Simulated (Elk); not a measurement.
# Ag (Fm-3m) in Elk: further runs, part 2 of 2

Elk 11.2.3 (patched build). The steps go on from the part before.

## Step 3: Equation of state, WC, 16.03 Å³/atom (volume scaled by 0.94)

elk.in

```
tasks
  0

xctype
  26

rgkmax
  10.0

gmaxvr
  20.0

lmaxapw
  10

lmaxo
  8

nrmtscf
  1.5

nxlo
  2

lorbcnd
  .true.

nempty
  8

epspot
  1e-06

epsengy
  1e-05

maxscl
  120

stype
  3

swidth
  0.001837466

tforce
  .true.

sppath
  './'

avec
  0.00000000000 3.78143556142 3.78143556142
  3.78143556142 0.00000000000 3.78143556142
  3.78143556142 3.78143556142 0.00000000000

atoms
  1
  'Ag.in'
  1
  0.0000000000 0.0000000000 0.0000000000   0.000 0.000 0.000

ngridk
  11 11 11
```

Ag.in

```
 'Ag'                                       : spsymb
 'silver'                                   : spname
  -47.0000                                  : spzn
   196631.6998                              : spmass
  0.291730E-06    2.5600    45.2731    600    : rminsp, rmt, rmaxsp, nrmt
  15                                        : nstsp
   1   0   1   2.00000  T                   : nsp, lsp, ksp, occsp, spcore
   2   0   1   2.00000  T
   2   1   1   2.00000  T
   2   1   2   4.00000  T
   3   0   1   2.00000  T
   3   1   1   2.00000  T
   3   1   2   4.00000  T
   3   2   2   4.00000  T
   3   2   3   6.00000  T
   4   0   1   2.00000  F
   4   1   1   2.00000  F
   4   1   2   4.00000  F
   4   2   2   4.00000  F
   4   2   3   6.00000  F
   5   0   1   1.00000  F
   1                                        : apword
    0.1500   0  F                           : apwe0, apwdm, apwve
   0                                        : nlx
   6                                        : nlorb
   0   2                                    : lorbl, lorbord
    0.1500   0  F                           : lorbe0, lorbdm, lorbve
    0.1500   1  F
   1   2                                    : lorbl, lorbord
    0.1500   0  F                           : lorbe0, lorbdm, lorbve
    0.1500   1  F
   2   2                                    : lorbl, lorbord
    0.1500   0  F                           : lorbe0, lorbdm, lorbve
    0.1500   1  F
   0   2                                    : lorbl, lorbord
    0.1500   0  F                           : lorbe0, lorbdm, lorbve
   -3.4920   0  T
   1   2                                    : lorbl, lorbord
    0.1500   0  F                           : lorbe0, lorbdm, lorbve
   -2.0961   0  T
   2   2                                    : lorbl, lorbord
    0.1500   0  F                           : lorbe0, lorbdm, lorbve
   -0.2735   0  T
```

Potentials or basis: APW+lo converged.

On the command line:

```bash
OMP_NUM_THREADS=2 elk
```

INFO.OUT:

```text
┌─────────────────────────┐
│ Elk code version 11.2.3 │
└─────────────────────────┘

All units are atomic (Hartree, Bohr, etc.)

┌─────────────────────────────────────────────────┐
│ Ground-state run starting from atomic densities │
└─────────────────────────────────────────────────┘

Lattice vectors :
   0.000000000       3.781435561       3.781435561
   3.781435561       0.000000000       3.781435561
   3.781435561       3.781435561       0.000000000

Reciprocal lattice vectors :
 -0.8307936503      0.8307936503      0.8307936503
  0.8307936503     -0.8307936503      0.8307936503
  0.8307936503      0.8307936503     -0.8307936503

Unit cell volume      :    108.1434220
Brillouin zone volume :    2.293715224

Muffin-tin inner radius fraction :   0.1000000000E-01

Nuclei treated as point charges

Species : 1 (Ag)
[... 210 lines left out ...]
Absolute change in total energy (target)   :   0.3075783752E-05 (  0.1000000000E-04)

Convergence targets achieved

┌──────────────────┐
│ Loop number : 18 │
└──────────────────┘

Energies :
 Fermi                       :     0.32339481216384
 sum of occupied eigenvalues :     -3180.1383670606
 electron kinetic            :      5562.5387154190
 core electron kinetic       :      5365.5068464793
 Coulomb                     :     -10730.351203846
 Coulomb potential           :     -8547.8249759732
 nuclear-nuclear             :     -669.58435210740
 electron-nuclear            :     -11593.603963592
 Madelung                    :     -6456.4387158598
 xc potential                :     -194.85210650643
 exchange                    :     -146.28614786303
 correlation                 :     -2.5272620454695
 electron entropic           :    -0.69176919452115E-04
 total energy                :     -5316.6259675128
[... 9 lines left out ...]
Charges :
 core                        :    28.00000000
 valence                     :    19.00000000
 interstitial                :    1.016584231
 muffin-tins (core leakage)
  species : 1 (Ag)
   atom 1                    :    45.98341577     ( -0.1148528909E-05)
 total in muffin-tins        :    45.98341577
 total calculated charge     :    47.00031740
 total charge                :    47.00000000
 error                       :   0.3174041992E-03

┌──────────────────────────────┐
│ Self-consistent loop stopped │
└──────────────────────────────┘

Wrote STATE.OUT

Warning : forces can be off the total's slope at a low rgkmax or by a GGA

Forces :
 species :    1 (Ag)
  atom :    1
   Hellmann-Feynman          :    -0.00000000    0.00000000    0.00000000
   IBS                       :     0.00000000   -0.00000000   -0.00000000
   total force               :     0.00000000    0.00000000    0.00000000
   total magnitude           :     0.00000000
```

stdout:

```text
┌─────────────────────────────────┐
│ Elk code version 11.2.3 started │
└─────────────────────────────────┘

Info(readinput): the functional depends on the density's gradient
 twice the muffin-tin radial points are taken where nrmtscf is not given

┌──────────────────┐
│ Current task : 0 │
└──────────────────┘

┌──────────────────┐
│ Elk code stopped │
└──────────────────┘
```

It took 15 s on 2 threads of Arm Neoverse V1, shared host; peak memory 0.09 GiB.

What came out:

* Free energy: -144672.7627 eV
* Band gap on the k mesh: none (metal or under the smearing width)
* Density of states at the Fermi level: 0.23 states/eV per cell

## Step 4: Equation of state, WC, 16.37 Å³/atom (volume scaled by 0.96)

Changes to elk.in since step 3:

```diff
@@ -52,5 +52,5 @@
 avec
-  0.00000000000 3.78143556142 3.78143556142
-  3.78143556142 0.00000000000 3.78143556142
-  3.78143556142 3.78143556142 0.00000000000
+  0.00000000000 3.80806626661 3.80806626661
+  3.80806626661 0.00000000000 3.80806626661
+  3.80806626661 3.80806626661 0.00000000000
```

Ag.in is that of step 3.

On the command line:

```bash
OMP_NUM_THREADS=2 elk
```

It took 15 s on 2 threads of Arm Neoverse V1, shared host; peak memory 0.09 GiB.

Results (log left out):

- Free energy: -144672.7711 eV
- Band gap on the k mesh: none (metal or under the smearing width)
- Density of states at the Fermi level: 0.26 states/eV per cell

## Step 5: Equation of state, WC, 16.71 Å³/atom (volume scaled by 0.98)

Changes to elk.in since step 4:

```diff
@@ -52,5 +52,5 @@
 avec
-  0.00000000000 3.80806626661 3.80806626661
-  3.80806626661 0.00000000000 3.80806626661
-  3.80806626661 3.80806626661 0.00000000000
+  0.00000000000 3.83432962266 3.83432962266
+  3.83432962266 0.00000000000 3.83432962266
+  3.83432962266 3.83432962266 0.00000000000
```

Ag.in is that of step 4.

On the command line:

```bash
OMP_NUM_THREADS=2 elk
```

It took 15 s on 2 threads of Arm Neoverse V1, shared host; peak memory 0.09 GiB.

The run converged. Its results:

```yaml
Free_energy: -144672.7735 eV
Band_gap_on_the_k_mesh: none (metal or under the smearing width)
Density_of_states_at_the_Fermi_level: 0.30 states/eV per cell
```

## Step 6: Equation of state, WC, 17.05 Å³/atom

Changes to elk.in since step 5:

```diff
@@ -52,5 +52,5 @@
 avec
-  0.00000000000 3.83432962266 3.83432962266
-  3.83432962266 0.00000000000 3.83432962266
-  3.83432962266 3.83432962266 0.00000000000
+  0.00000000000 3.86023804108 3.86023804108
+  3.86023804108 0.00000000000 3.86023804108
+  3.86023804108 3.86023804108 0.00000000000
```

Ag.in is that of step 5.

Potentials or basis: APW+lo converged.

On the command line:

```bash
OMP_NUM_THREADS=2 elk
```

Run time: 15 s. Hardware: 2 threads of Arm Neoverse V1, shared host; peak memory 0.09 GiB.

Results (log left out):

* Free energy: -144672.7708 eV
* Band gap on the k mesh: none (metal or under the smearing width)
* Density of states at the Fermi level: 0.34 states/eV per cell

## Step 7: Equation of state, WC, 17.39 Å³/atom (volume scaled by 1.02)

Changes to elk.in since step 6:

```diff
@@ -52,5 +52,5 @@
 avec
-  0.00000000000 3.86023804108 3.86023804108
-  3.86023804108 0.00000000000 3.86023804108
-  3.86023804108 3.86023804108 0.00000000000
+  0.00000000000 3.88580327655 3.88580327655
+  3.88580327655 0.00000000000 3.88580327655
+  3.88580327655 3.88580327655 0.00000000000
```

Ag.in is that of step 6.

On the command line:

```bash
OMP_NUM_THREADS=2 elk
```

Wall time 16 s (2 threads of Arm Neoverse V1, shared host); peak memory 0.09 GiB.

The run converged. Its results:

| Item | Value |
| --- | --- |
| Free energy | -144672.7635 eV |
| Band gap on the k mesh | none (metal or under the smearing width) |
| Density of states at the Fermi level | 0.39 states/eV per cell |

## Step 8: Equation of state, WC, 17.73 Å³/atom (volume scaled by 1.04)

Changes to elk.in since step 7:

```diff
@@ -52,5 +52,5 @@
 avec
-  0.00000000000 3.88580327655 3.88580327655
-  3.88580327655 0.00000000000 3.88580327655
-  3.88580327655 3.88580327655 0.00000000000
+  0.00000000000 3.91103647239 3.91103647239
+  3.91103647239 0.00000000000 3.91103647239
+  3.91103647239 3.91103647239 0.00000000000
```

Ag.in is that of step 7.

On the command line:

```bash
OMP_NUM_THREADS=2 elk
```

Run time: 16 s. Hardware: 2 threads of Arm Neoverse V1, shared host; peak memory 0.09 GiB.

Results (log left out):

| Property | Result |
| --- | --- |
| Free energy | -144672.7524 eV |
| Band gap on the k mesh | none (metal or under the smearing width) |
| Density of states at the Fermi level | 0.44 states/eV per cell |

## Step 9: Equation of state, WC, 18.07 Å³/atom (volume scaled by 1.06)

Changes to elk.in since step 8:

```diff
@@ -52,5 +52,5 @@
 avec
-  0.00000000000 3.91103647239 3.91103647239
-  3.91103647239 0.00000000000 3.91103647239
-  3.91103647239 3.91103647239 0.00000000000
+  0.00000000000 3.93594820428 3.93594820428
+  3.93594820428 0.00000000000 3.93594820428
+  3.93594820428 3.93594820428 0.00000000000
```

Ag.in is that of step 8.

Potentials or basis: APW+lo converged.

On the command line:

```bash
OMP_NUM_THREADS=2 elk
```

Run time: 16 s. Hardware: 2 threads of Arm Neoverse V1, shared host; peak memory 0.09 GiB.

Results (log left out):

```yaml
Free_energy: -144672.7379 eV
Band_gap_on_the_k_mesh: none (metal or under the smearing width)
Density_of_states_at_the_Fermi_level: 0.49 states/eV per cell
```

## Step 10: Equation of state, WC

Potentials or basis: APW+lo converged.

No new run: the results of the series are fitted here.

What came out:

| Quantity | Value |
| --- | --- |
| Equilibrium volume | 16.69 Å³/atom |
| Bulk modulus | 120 GPa |
| Pressure derivative of the bulk modulus | 5.9 |

Energy against volume, from the lowest point:
| volume (Å³/atom) | energy (meV/atom) |
| --- | --- |
| 16.025 | 10.80 |
| 16.366 | 2.39 |
| 16.707 | 0.00 |
| 17.048 | 2.73 |
| 17.389 | 9.98 |
| 17.730 | 21.09 |
| 18.071 | 35.62 |
